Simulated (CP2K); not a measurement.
# Ta2O5 (P2/m) in CP2K: equation of state

How stiff is Ta2O5 in PBE, and what volume does it want? The cell is scaled to several volumes.

Everything below comes from runs of CP2K 2026.2. Logs are shortened: lines on timing, memory, paths and dates and some standing lists are left out, and cuts for length are marked.

## Step 1: The structure

It takes space group P2/m (No. 10, monoclinic). The conventional cell has a = 3.841 Å, b = 3.863 Å, c = 6.778 Å, α = 90.00°, β = 105.57°, γ = 90.00°. Ta (site symmetry m) has 5 O at 1.90 to 2.00 Å as nearest neighbours. Around O (site symmetry 2/m) lie 2 Ta at 1.90 Å. O (site symmetry m) has 3 Ta at 1.98 to 2.21 Å as nearest neighbours. O (site symmetry m) is surrounded by 2 Ta at 1.93 Å.

The cell comes from a database or a generator and needn't be the stable form of this composition.

## Step 2: Single point, PBE, 13.84 Å³/atom

ta2o5_eos.inp reads:

```
&GLOBAL
  PROJECT ta2o5_eos
  RUN_TYPE ENERGY_FORCE
  PRINT_LEVEL LOW
&END GLOBAL
&FORCE_EVAL
  METHOD QS
  STRESS_TENSOR ANALYTICAL
  &DFT
    BASIS_SET_FILE_NAME BASIS_MOLOPT_UZH
    POTENTIAL_FILE_NAME POTENTIAL_UZH
    &MGRID
      CUTOFF 600
      REL_CUTOFF 60
      NGRIDS 5
    &END MGRID
    &QS
      METHOD GPW
      EPS_DEFAULT 1.0E-10
    &END QS
    &KPOINTS
      SCHEME MONKHORST-PACK 7 7 4
      GAMMA_CENTERED T
      SYMMETRY T
      SYMMETRY_BACKEND SPGLIB
    &END KPOINTS
    &SCF
      SCF_GUESS ATOMIC
      EPS_SCF 1.0E-6
      MAX_SCF 100
      ADDED_MOS 26
      CHOLESKY OFF
      EPS_EIGVAL 1.0E-7
      &DIAGONALIZATION ON
        ALGORITHM STANDARD
      &END DIAGONALIZATION
      &MIXING ON
        METHOD BROYDEN_MIXING
        ALPHA 0.4
        BETA 1.5
        NBUFFER 8
      &END MIXING
      &SMEAR ON
        METHOD FERMI_DIRAC
        ELECTRONIC_TEMPERATURE [K] 580.226
      &END SMEAR
    &END SCF
    &XC
      &XC_FUNCTIONAL
        &GGA_X_PBE
        &END GGA_X_PBE
        &GGA_C_PBE
        &END GGA_C_PBE
      &END XC_FUNCTIONAL
    &END XC
    &PRINT
      &KPOINTS ON
      &END KPOINTS
      &MULLIKEN ON
      &END MULLIKEN
      &MO ON
        ENERGIES T
        OCCUPATION_NUMBERS T
        &EACH
          QS_SCF 0
        &END EACH
        ADD_LAST NUMERIC
      &END MO
    &END PRINT
  &END DFT
  &SUBSYS
    &CELL
      A 3.8414080139 0.0000000000 0.0000000000
      B 0.0000000000 3.8627157500 0.0000000000
      C -1.8189421445 0.0000000000 6.5289594201
      PERIODIC XYZ
    &END CELL
    &COORD
      SCALED
      Ta  0.3504692700 0.0000000000 0.2086854700
      Ta  0.6495307300 0.0000000000 0.7913145300
      O   0.5000000000 0.0000000000 0.5000000000
      O   0.8102394300 0.0000000000 0.1293787500
      O   0.1897605700 0.0000000000 0.8706212500
      O   0.3378757000 0.5000000000 0.2016707100
      O   0.6621243000 0.5000000000 0.7983292900
    &END COORD
    &KIND Ta
      BASIS_SET TZVP-MOLOPT-PBE-GTH-q13
      POTENTIAL GTH-PBE-q13
    &END KIND
    &KIND O
      BASIS_SET TZVP-MOLOPT-PBE-GTH-q6
      POTENTIAL GTH-PBE-q6
    &END KIND
    &PRINT
      &ATOMIC_COORDINATES ON
      &END ATOMIC_COORDINATES
      &CELL ON
      &END CELL
      &SYMMETRY ON
      &END SYMMETRY
    &END PRINT
  &END SUBSYS
  &PRINT
    &FORCES ON
    &END FORCES
    &STRESS_TENSOR ON
    &END STRESS_TENSOR
  &END PRINT
&END FORCE_EVAL
```

Potentials or basis: POTENTIAL_UZH Ta GTH-PBE-q13, O GTH-PBE-q6; TZVP-MOLOPT-PBE-GTH basis.

Run with:

```console
$ OMP_NUM_THREADS=1 cp2k.psmp -i ta2o5_eos.inp -o ta2o5_eos.out
```

ta2o5_eos.out:

```text

 CP2K| version string:                                       CP2K version 2026.2
 CP2K| Input file name                                             ta2o5_eos.inp

 GLOBAL| Force Environment number                                              1
 GLOBAL| Basis set file name                                    BASIS_MOLOPT_UZH
 GLOBAL| Potential file name                                       POTENTIAL_UZH
 GLOBAL| MM Potential file name                                     MM_POTENTIAL
 GLOBAL| Coordinate file name                                      __STD_INPUT__
 GLOBAL| Method name                                                        CP2K
 GLOBAL| Project name                                                  ta2o5_eos
 GLOBAL| Run type                                                   ENERGY_FORCE
 GLOBAL| FFT library                                                       FFTW3
 GLOBAL| Diagonalization library                                       ScaLAPACK
 GLOBAL| Cholesky decomposition library                                ScaLAPACK
 GLOBAL| DGEMM library                                                      BLAS
 GLOBAL| Direct generalized diagonalization requested                          F
 GLOBAL| Matrix multiplication library                                 ScaLAPACK
 GLOBAL| Global print level                                                  LOW
 GLOBAL| Total number of message passing processes                             1
 GLOBAL| Number of threads for this process                                    1
 GLOBAL| CPU model name                                                  UNKNOWN

 CELL| Volume [angstrom^3]:                                            96.878445
 CELL| Vector a [angstrom]:       3.841     0.000     0.000   |a| =     3.841408
 CELL| Vector b [angstrom]:       0.000     3.863     0.000   |b| =     3.862716
 CELL| Vector c [angstrom]:      -1.819     0.000     6.529   |c| =     6.777600
 CELL| Angle (b,c), alpha [degree]:                                    90.000000
 CELL| Angle (a,c), beta  [degree]:                                   105.567626
 CELL| Angle (a,b), gamma [degree]:                                    90.000000
 CELL| Numerically orthorhombic:                                              NO
 CELL| Periodicity                                                           XYZ

 CELL_REF| Volume [angstrom^3]:                                        96.878445
 CELL_REF| Vector a [angstrom     3.841     0.000     0.000   |a| =     3.841408
 CELL_REF| Vector b [angstrom     0.000     3.863     0.000   |b| =     3.862716
 CELL_REF| Vector c [angstrom    -1.819     0.000     6.529   |c| =     6.777600
 CELL_REF| Angle (b,c), alpha [degree]:                                90.000000
 CELL_REF| Angle (a,c), beta  [degree]:                               105.567626
 CELL_REF| Angle (a,b), gamma [degree]:                                90.000000
 CELL_REF| Numerically orthorhombic:                                          NO
 CELL_REF| Periodicity                                                       XYZ

 GENERATE|  Preliminary Number of Bonds generated:                             0
 GENERATE|  Achieved consistency in connectivity generation.

 *******************************************************************************
 *******************************************************************************
[... 153 lines left out ...]
  Total charge density g-space grids:           0.0000000009

  Overlap energy of the core charge distribution:               0.00000025237050
  Self energy of the core charge distribution:               -380.98127778983275
  Core Hamiltonian energy:                                     96.43805675794050
  Hartree energy:                                             118.92711596617141
  Exchange-correlation energy:                                -31.31191209340967
  Electronic entropic energy:                                  -0.00000000000093
  Fermi energy:                                                 0.20933327850875

  Total energy:                                              -196.92801690676092
  Total energy (extrapolated to T->0):                       -196.92801690676046

 MO| EIGENVALUES AND OCCUPATION NUMBERS FOR K POINT 1
 MO|
 MO|  Index      Eigenvalue [a.u.]        Eigenvalue [eV]             Occupation
 MO|      1              -2.320941             -63.156011               2.000000
 MO|      2              -2.320898             -63.154841               2.000000
 MO|      3              -1.110472             -30.217474               2.000000
 MO|      4              -1.109514             -30.191419               2.000000
 MO|      5              -1.104908             -30.066070               2.000000
 MO|      6              -1.103443             -30.026212               2.000000
[... 831 lines left out ...]
 MO|     53               0.981084              26.696650               0.000000
 MO|     54               0.996378              27.112834               0.000000
 MO| Sum:                                                              56.000000
 MO| E(Fermi):            0.209333 a.u.          5.696248 eV
 MO| Band gap:            0.122880 a.u.          3.343730 eV

 [... the levels of further k-points ...]

 !-----------------------------------------------------------------------------!
                     Mulliken Population Analysis

 #  Atom  Element  Kind  Atomic population                           Net charge
       1     Ta       1         11.182849                              1.817151
       2     Ta       1         11.182849                              1.817151
       3     O        2          6.668799                             -0.668799
       4     O        2          6.851525                             -0.851525
       5     O        2          6.851525                             -0.851525
       6     O        2          6.631226                             -0.631226
       7     O        2          6.631226                             -0.631226
 # Total charge                             56.000000                 -0.000000

 !-----------------------------------------------------------------------------!

 ENERGY| Total FORCE_EVAL ( QS ) energy [hartree]           -196.928013368690387

 FORCES| Atomic forces [hartree/bohr]
 FORCES|   Atom     x               y               z               |f|
 FORCES|      1  4.38838514E-04  3.34816705E-15  1.38793621E-03   1.45566005E-03
 FORCES|      2 -4.38838533E-04 -5.14324563E-15 -1.38793512E-03   1.45565901E-03
 FORCES|      3  2.35513626E-09  1.50161669E-15  2.74914027E-10   2.37112727E-09
 FORCES|      4  2.86592536E-04 -3.50335630E-15  1.94229144E-03   1.96332150E-03
 FORCES|      5 -2.86594317E-04 -5.07501426E-16 -1.94229171E-03   1.96332203E-03
 FORCES|      6 -1.27542938E-04 -2.49267637E-15 -2.02966593E-04   2.39713661E-04
 FORCES|      7  1.27542429E-04 -3.33757359E-15  2.02965511E-04   2.39712474E-04
 FORCES| Sum     4.65064994E-11 -1.01345696E-14  1.27084604E-11
 FORCES| Total atomic force                                       4.82116123E-11

 STRESS| Analytical stress tensor [bar]
 STRESS|                        x                   y                   z
 STRESS|      x        2.24447509342E+03   1.09283316840E-09  -4.39317518801E+02
 STRESS|      y        1.09283316840E-09  -1.40028062065E+04  -5.71839372894E-10
 STRESS|      z       -4.39317518801E+02  -5.71839372894E-10  -1.93041404136E+03
 STRESS| 1/3 Trace                                            -4.56291505147E+03
 STRESS| Determinant                                           6.33734258882E+10

 STRESS| Eigenvectors and eigenvalues of the analytical stress tensor [bar]
 STRESS|                        1                   2                   3
 STRESS| Eigenvalues  -1.40028062065E+04  -1.97614192463E+03   2.29020297669E+03
 STRESS|      x          -0.000000000000      0.103529130910      0.994626421855
 STRESS|      y           1.000000000000     -0.000000000000      0.000000000000
 STRESS|      z           0.000000000000      0.994626421855     -0.103529130910
```

Run time: 1.7 min. Hardware: 1 thread of Arm Neoverse V2, shared host; peak memory 0.64 GiB.

What came out:

```
Free energy            : -5358.6838 eV
Pressure               : -0.5 GPa
Largest force          : 0.101 eV/Å
Band gap on the k mesh : 2.26 eV, indirect (least direct gap 2.94 eV)
Mulliken charges       : Ta +1.82; O -0.67, -0.85, -0.63 e
```

Caveat: Mulliken charges move with the basis; spin-orbit coupling is left out, which moves the levels of the heavy elements; an odd mesh through Γ misses points on the zone boundary, where band edges often lie; the basis of atomic orbitals isn't converged, which shifts pressures, moduli and gaps.

## Step 3: Single point, PBE, 13.56 Å³/atom (volume scaled by 0.98)

ta2o5_eos.inp, as its differences from that of step 2:

```diff
@@ -11,2 +11,3 @@
     POTENTIAL_FILE_NAME POTENTIAL_UZH
+    WFN_RESTART_FILE_NAME previous-RESTART.kp
     &MGRID
@@ -27,3 +28,3 @@
     &SCF
-      SCF_GUESS ATOMIC
+      SCF_GUESS RESTART
       EPS_SCF 1.0E-6
@@ -72,5 +73,5 @@
     &CELL
-      A 3.8414080139 0.0000000000 0.0000000000
-      B 0.0000000000 3.8627157500 0.0000000000
-      C -1.8189421445 0.0000000000 6.5289594201
+      A 3.8156259752 0.0000000000 0.0000000000
+      B 0.0000000000 3.8367907021 0.0000000000
+      C -1.8067341113 0.0000000000 6.4851395802
       PERIODIC XYZ
```

Potentials or basis: POTENTIAL_UZH Ta GTH-PBE-q13, O GTH-PBE-q6; TZVP-MOLOPT-PBE-GTH basis.

Run with:

```console
$ OMP_NUM_THREADS=1 cp2k.psmp -i ta2o5_eos.inp -o ta2o5_eos.out
```

Wall time 71 s (1 thread of Arm Neoverse V2, shared host); peak memory 0.64 GiB.

Results (log left out):

- Free energy: -5358.6616 eV
- Pressure: 4.2 GPa
- Largest force: 0.121 eV/Å
- Band gap on the k mesh: 2.31 eV, indirect (least direct gap 3.02 eV)
- Mulliken charges: Ta +1.81; O -0.67, -0.85, -0.63 e

Caveat: Mulliken charges move with the basis; spin-orbit coupling is left out, which moves the levels of the heavy elements; an odd mesh through Γ misses points on the zone boundary, where band edges often lie; the basis of atomic orbitals isn't converged, which shifts pressures, moduli and gaps.

## Step 4: Single point, PBE, 14.12 Å³/atom (volume scaled by 1.02)

ta2o5_eos.inp, as its differences from that of step 3:

```diff
@@ -73,5 +73,5 @@
     &CELL
-      A 3.8156259752 0.0000000000 0.0000000000
-      B 0.0000000000 3.8367907021 0.0000000000
-      C -1.8067341113 0.0000000000 6.4851395802
+      A 3.8668485435 0.0000000000 0.0000000000
+      B 0.0000000000 3.8882973945 0.0000000000
+      C -1.8309884700 0.0000000000 6.5721988221
       PERIODIC XYZ
```

Potentials or basis: POTENTIAL_UZH Ta GTH-PBE-q13, O GTH-PBE-q6; TZVP-MOLOPT-PBE-GTH basis.

Run with:

```console
$ OMP_NUM_THREADS=1 cp2k.psmp -i ta2o5_eos.inp -o ta2o5_eos.out
```

ta2o5_eos.out:

```text

 CP2K| version string:                                       CP2K version 2026.2
 CP2K| Input file name                                             ta2o5_eos.inp

 GLOBAL| Force Environment number                                              1
 GLOBAL| Basis set file name                                    BASIS_MOLOPT_UZH
 GLOBAL| Potential file name                                       POTENTIAL_UZH
 GLOBAL| MM Potential file name                                     MM_POTENTIAL
 GLOBAL| Coordinate file name                                      __STD_INPUT__
 GLOBAL| Method name                                                        CP2K
 GLOBAL| Project name                                                  ta2o5_eos
 GLOBAL| Run type                                                   ENERGY_FORCE
 GLOBAL| FFT library                                                       FFTW3
[... 5 lines left out ...]
 GLOBAL| Global print level                                                  LOW
 GLOBAL| Total number of message passing processes                             1
 GLOBAL| Number of threads for this process                                    1
 GLOBAL| CPU model name                                                  UNKNOWN

 CELL| Volume [angstrom^3]:                                            98.816014
 CELL| Vector a [angstrom]:       3.867     0.000     0.000   |a| =     3.866849
 CELL| Vector b [angstrom]:       0.000     3.888     0.000   |b| =     3.888297
 CELL| Vector c [angstrom]:      -1.831     0.000     6.572   |c| =     6.822486
 CELL| Angle (b,c), alpha [degree]:                                    90.000000
 CELL| Angle (a,c), beta  [degree]:                                   105.567626
 CELL| Angle (a,b), gamma [degree]:                                    90.000000
 CELL| Numerically orthorhombic:                                              NO
 CELL| Periodicity                                                           XYZ

 CELL_REF| Volume [angstrom^3]:                                        98.816014
 CELL_REF| Vector a [angstrom     3.867     0.000     0.000   |a| =     3.866849
 CELL_REF| Vector b [angstrom     0.000     3.888     0.000   |b| =     3.888297
 CELL_REF| Vector c [angstrom    -1.831     0.000     6.572   |c| =     6.822486
 CELL_REF| Angle (b,c), alpha [degree]:                                90.000000
 CELL_REF| Angle (a,c), beta  [degree]:                               105.567626
 CELL_REF| Angle (a,b), gamma [degree]:                                90.000000
 CELL_REF| Numerically orthorhombic:                                          NO
 CELL_REF| Periodicity                                                       XYZ
[... 9 lines left out ...]
 TOTAL NUMBERS AND MAXIMUM NUMBERS

[... 153 lines left out ...]
  Total energy (extrapolated to T->0):                       -196.92680334811044

 MO| EIGENVALUES AND OCCUPATION NUMBERS FOR K POINT 1
 MO|
 MO|  Index      Eigenvalue [a.u.]        Eigenvalue [eV]             Occupation
 MO|      1              -2.332474             -63.469840               2.000000
 MO|      2              -2.332435             -63.468788               2.000000
 MO|      3              -1.120446             -30.488899               2.000000
 MO|      4              -1.119550             -30.464497               2.000000
 MO|      5              -1.115350             -30.350212               2.000000
 MO|      6              -1.114029             -30.314273               2.000000
[... 829 lines left out ...]
 MO|     53               0.965512              26.272906               0.000000
 MO|     54               0.980241              26.673704               0.000000
 MO| Sum:                                                              56.000000
 MO| E(Fermi):            0.199263 a.u.          5.422234 eV
 MO| Band gap:            0.119659 a.u.          3.256096 eV

 [... the levels of further k-points ...]

 !-----------------------------------------------------------------------------!
                     Mulliken Population Analysis

 #  Atom  Element  Kind  Atomic population                           Net charge
       1     Ta       1         11.175337                              1.824663
       2     Ta       1         11.175337                              1.824663
       3     O        2          6.670213                             -0.670213
       4     O        2          6.856190                             -0.856190
       5     O        2          6.856190                             -0.856190
       6     O        2          6.633367                             -0.633367
       7     O        2          6.633367                             -0.633367
 # Total charge                             56.000000                  0.000000

 !-----------------------------------------------------------------------------!

 ENERGY| Total FORCE_EVAL ( QS ) energy [hartree]           -196.926806680488710

 FORCES| Atomic forces [hartree/bohr]
 FORCES|   Atom     x               y               z               |f|
 FORCES|      1  5.89661898E-04 -3.39126891E-15  2.26445466E-03   2.33996925E-03
 FORCES|      2 -5.89663884E-04  3.84350442E-15 -2.26445475E-03   2.33996983E-03
 FORCES|      3 -4.59603370E-10 -1.03921478E-15 -1.29260989E-10   4.77434457E-10
 FORCES|      4 -1.46417898E-05 -2.56215585E-15  1.33026119E-03   1.33034177E-03
 FORCES|      5  1.46435608E-05  2.69866383E-15 -1.33026160E-03   1.33034220E-03
 FORCES|      6  2.14840513E-04  1.96339598E-15  1.69084496E-03   1.70443924E-03
 FORCES|      7 -2.14839845E-04  3.64523059E-16 -1.69084433E-03   1.70443853E-03
 FORCES| Sum    -5.87857578E-12  1.87744773E-15  7.63161886E-13
 FORCES| Total atomic force                                       5.92790628E-12

 STRESS| Analytical stress tensor [bar]
 STRESS|                        x                   y                   z
 STRESS|      x       -3.44453652809E+04   1.52812435266E-09  -7.42410141046E+02
 STRESS|      y        1.52812435266E-09  -6.31522864825E+04   3.22665652990E-10
 STRESS|      z       -7.42410141046E+02   3.22665652990E-10  -4.21977806391E+04
 STRESS| 1/3 Trace                                            -4.65984774675E+04
 STRESS| Determinant                                          -9.17581753091E+13

 STRESS| Eigenvectors and eigenvalues of the analytical stress tensor [bar]
 STRESS|                        1                   2                   3
 STRESS| Eigenvalues  -6.31522864825E+04  -4.22682372210E+04  -3.43749086990E+04
 STRESS|      x          -0.000000000000      0.094478001008      0.995526949573
 STRESS|      y           1.000000000000      0.000000000000      0.000000000000
 STRESS|      z          -0.000000000000      0.995526949573     -0.094478001008
```

Wall time 74 s (1 thread of Arm Neoverse V2, shared host); peak memory 0.65 GiB.

What came out:

```
Free energy            : -5358.6509 eV
Pressure               : -4.7 GPa
Largest force          : 0.120 eV/Å
Band gap on the k mesh : 2.21 eV, indirect (least direct gap 2.87 eV)
Mulliken charges       : Ta +1.82; O -0.67, -0.86, -0.63 e
```

Caveat: Mulliken charges move with the basis; spin-orbit coupling is left out, which moves the levels of the heavy elements; an odd mesh through Γ misses points on the zone boundary, where band edges often lie; the basis of atomic orbitals isn't converged, which shifts pressures, moduli and gaps.

(Part 1 of 2 ends here.)
